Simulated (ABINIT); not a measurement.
LaS:

```
CELL_PARAMETERS angstrom
0.00000 2.92700 2.92700
2.92700 0.00000 2.92700
2.92700 2.92700 0.00000
ATOMIC_POSITIONS crystal
La 0.00000 0.00000 0.00000
S 0.50000 0.50000 0.50000
```

Base run:

```yaml
Program: ABINIT 10.8.3 (patched build)
Functional: PBE
Potentials_or_basis: JTH PAW PBE v2.0
Cutoff: 680 eV
k_mesh: 8 × 8 × 8
Occupations: fermi-dirac, width 0.05 eV
Spin: no spin polarisation
```

Its results: band gap on the k mesh none (metal or under the smearing width); pressure 1.5 GPa.

After a change of settings the same cell gave: band gap on the k mesh none (metal or under the smearing width); pressure -3.5 GPa. Which change was it?
A. functional from PBE to LDA-PZ; potentials or basis from JTH PAW PBE v2.0 to JTH PAW LDA v2.0
B. functional from PBE to PBEsol; k mesh from 8 × 8 × 8 to 3 × 3 × 3
C. k mesh from 8 × 8 × 8 to 10 × 10 × 10
D. functional from PBE to PW91

A.

Caveats: spin-orbit coupling is left out, which moves the levels of the heavy elements.

Time and hardware: 10 timed runs behind this (inputs of 2 atoms) took 9.9 s to 2.3 min of wall time each (median 74 s), on one thread of Arm Neoverse V2. The hosts were shared, so the times are rough.
